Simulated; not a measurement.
Cell and atoms are relaxed with the symmetry kept. Start:

```cif
data_structure
_symmetry_space_group_name_H-M 'P4/nmm:1'
_symmetry_Int_Tables_number 129
_cell_length_a 3.9497
_cell_length_b 3.9497
_cell_length_c 9.0675
_cell_angle_alpha 90.000
_cell_angle_beta 90.000
_cell_angle_gamma 90.000
_cell_volume 141.46
loop_
_atom_site_label
_atom_site_type_symbol
_atom_site_symmetry_multiplicity
_atom_site_Wyckoff_symbol
_atom_site_fract_x
_atom_site_fract_y
_atom_site_fract_z
_atom_site_occupancy
Cu1 Cu 2 b 0.00000 0.00000 0.50000 1
Bi1 Bi 2 c 0.00000 0.50000 0.86018 1
Se1 Se 2 c 0.50000 0.00000 0.67282 1
O1 O 2 a 0.50000 0.50000 0.00000 1
```

The calculation used DFT PBE+U, scalar-relativistic, plane waves, PAW.

Plane waves to 420 eV, a k mesh through Γ of 10×10×4 on the computed 8-atom cell and Gaussian smearing (0.02 eV); U_eff Cu 4.00 eV on the d shells (Löwdin-orthogonalised atomic orbitals); no spin polarisation.

Question: What does it relax to?

Answer: The volume increases by 0.19 Å³/atom to 17.88 Å³/atom, and the energy falls by 1.1 meV/atom. Final structure:
Space group P4/nmm:1 (No. 129). a = 3.957 Å, b = 3.957 Å, c = 9.131 Å, α = 90.00°, β = 90.00°, γ = 90.00°
| atom | site | symmetry | x | y | z |
| --- | --- | --- | --- | --- | --- |
| Cu | 2b | -4m2 | 0.0000 | 0.0000 | 0.5000 |
| Bi | 2c | 4mm | 0.0000 | 0.5000 | 0.8612 |
| Se | 2c | 4mm | 0.5000 | 0.0000 | 0.6750 |
| O | 2a | -4m2 | 0.5000 | 0.5000 | 0.0000 |

Course of the relaxation (steps run on the plane waves of an earlier cell, and the basis is chosen afresh near the end, so energy and pressure can step there; trial steps that raised the energy were taken back; energies are free energies):

```csv
step,E − E_final (meV/atom),largest force component (eV/Å),P (GPa),V (Å³/atom)
1,1.1,0.197,1.00,17.68
2,1.8,0.188,-0.40,18.07
3,0.4,0.057,0.01,17.88
4,0.3,0.008,-0.01,17.88
5,0.3,0.001,-0.01,17.88
6,0.0,0.001,0.00,17.88
```

Spin–orbit coupling is left out, which can shift energies with elements as heavy as these.

Cost: 1 run of about 1.7 core-minutes, on AMD EPYC 9R45 (Zen 5) (shared hosts).